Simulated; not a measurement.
CuS: which input changes reach the field gradients?

Cell: a computed structure from the Materials Project (it need not be an observed phase).

Space group Cmcm (No. 63); a = 3.7541, b = 6.5511, c = 16.2929 Å.

```csv
site,Wyckoff,site symmetry,x,y,z
Cu1,8f,m..,0.5000,0.8380,0.1066
Cu4,4c,m2m,0.5000,0.8640,0.7500
S7,8f,m..,0.5000,0.5042,0.0642
S8,4c,m2m,0.5000,0.8048,0.2500
```

One atom of each set is listed; the run and its k-mesh use a cell of 12 atoms with edges of 3.78, 3.78, 16.29 Å.

Reference run. All values are calculated (DFT, PBE, plane waves and PAW, scalar-relativistic, collinear spin, 420 eV cutoff, Γ-centred 14×14×3 k-points, Fermi–Dirac smearing 0.05 eV), not measured. Start moments as typed (μB): 1 on each Cu, none on the rest.

It gives V_zz (10²¹ V/m²) S7 19.25 (η 0.02), Cu4 4.48 (η 0.08), among others. Each of these runs changes the input as listed (caps on SCF iterations aside):

A. hamiltonian.hubbard: not typed → {sites: [{species: Cu, l: d, u_eff: 6.0}], double_counting: fll}
B. basis.ecutwfc: not typed → 600 eV
C. scf.occupations.method: fermi_dirac → cold; scf.occupations.width: 0.05 → 0.15
D. hamiltonian.xc: pbe → revpbe

Task: Which of these changes matter for the gradients?

Result: 

```json
{"run": "A", "S7 V_zz (η)": "19.86 (0.02)", "Cu4 V_zz (η)": "6.54 (0.01)", "largest change of a gradient tensor, all atoms": "2.06", "note": "converged"}
{"run": "B", "S7 V_zz (η)": "19.26 (0.02)", "Cu4 V_zz (η)": "4.46 (0.08)", "largest change of a gradient tensor, all atoms": "0.02", "note": "converged"}
{"run": "C", "S7 V_zz (η)": "19.23 (0.02)", "Cu4 V_zz (η)": "4.45 (0.07)", "largest change of a gradient tensor, all atoms": "0.03", "note": "converged"}
{"run": "D", "S7 V_zz (η)": "19.36 (0.02)", "Cu4 V_zz (η)": "4.49 (0.08)", "largest change of a gradient tensor, all atoms": "0.11", "note": "converged"}
```

Run A moves them most, on Cu4 (V_zz from 4.48 to 6.54); against its own size the tensor moves most on S8 among sites above 0.3 (by 1.33, V_zz from 1.15 to -0.17).

On the reference run: The run finds no gap above 0.1 eV (a metal, or nearly one), so the gradients can move by 10 % or more with the k-mesh. The start moments die out, and the run ends without spin.

Cost: 5 timed runs behind this (inputs of 12 atoms) needed 60 s to 1.8 min of wall time each (median 64 s), on 4 threads of Intel Xeon 6975P-C (Granite Rapids). Launch command: `dft run input.yaml --threads 4 --pin off --max-ram 10240MiB --backend cpu --events-out ev --progress --plain --runs-dir out`. The hosts were shared with other jobs. The program was a development build.
